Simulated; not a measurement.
## SnAu: what symmetry allows forces and stress to be

```yaml
crystal:
  lattice:
    - [4.31400, 0.00000, 0.00000]
    - [-2.15700, 3.73603, 0.00000]
    - [0.00000, 0.00000, 5.51200]
  atoms:
    - { symbol: Sn, position: [0.33333, 0.66667, 0.25000] }
    - { symbol: Sn, position: [0.66667, 0.33333, 0.75000] }
    - { symbol: Au, position: [0.05019, 0.10037, 0.00000] }
    - { symbol: Au, position: [0.00000, 0.00000, 0.50000] }
```

The calculation used an electronic-structure code, DFT PBE, scalar-relativistic, plane waves, PAW.

Cutoff 420 eV; k points 12×12×8 on the computed 4-atom cell (Γ-centred); Gaussian smearing, width 0.10 eV; no spin polarisation.

This distorted cell has space group Cm, with 2 operations.

Question: Without a calculation: in which directions can each atom feel a force?

Answer: A force must be left unchanged by every operation that keeps its atom in place, so it lies in the space that those operations leave fixed. Atoms that the group maps onto each other feel forces of one size.
| atom | site symmetry | operations at the site | equivalent to atom | allowed force (Cartesian) |
| --- | --- | --- | --- | --- |
| Sn1 | m | 2 | 1 | in the plane normal to (1.00, 0.00, 0.00) |
| Sn2 | m | 2 | 2 | in the plane normal to (1.00, 0.00, 0.00) |
| Au3 | m | 2 | 3 | in the plane normal to (1.00, 0.00, 0.00) |
| Au4 | m | 2 | 4 | in the plane normal to (1.00, 0.00, 0.00) |

That leaves 8 independent force components of 12, tied by 2 conditions that the forces sum to zero, so 6 remain. A relaxation in this cell that keeps the symmetry moves the atoms in these directions alone.

Question: And the stress tensor?

Answer: It must be invariant under the point group, which leaves 4 independent components: xz, xy vanish.

Question: Do the computed values obey this?

Answer: Yes. Forces (eV/Å):
```
Sn1  0.000  1.786  0.773
Sn2  0.000  0.699 -0.411
Au3  0.000 -1.930 -0.371
Au4  0.000 -0.555  0.009
```

Stress (GPa, compression positive, xx yy zz yz xz xy): 7.49 9.88 9.27 2.71 0.00 0.00. The program imposes the same operations on density, forces and stress, so this confirms the analysis and is no independent test of the calculation.

Spin–orbit coupling is left out, which can shift energies with elements as heavy as these.

Cost: the PBE single point behind this (4 atoms in its input) took 45 s (wall time) on one thread (processor not recorded). Launch command: `dft run input.yaml --threads 1 --pin off --max-ram 1331MiB --backend cpu --events-out ev --progress --plain --runs-dir out`. The program was a development build.
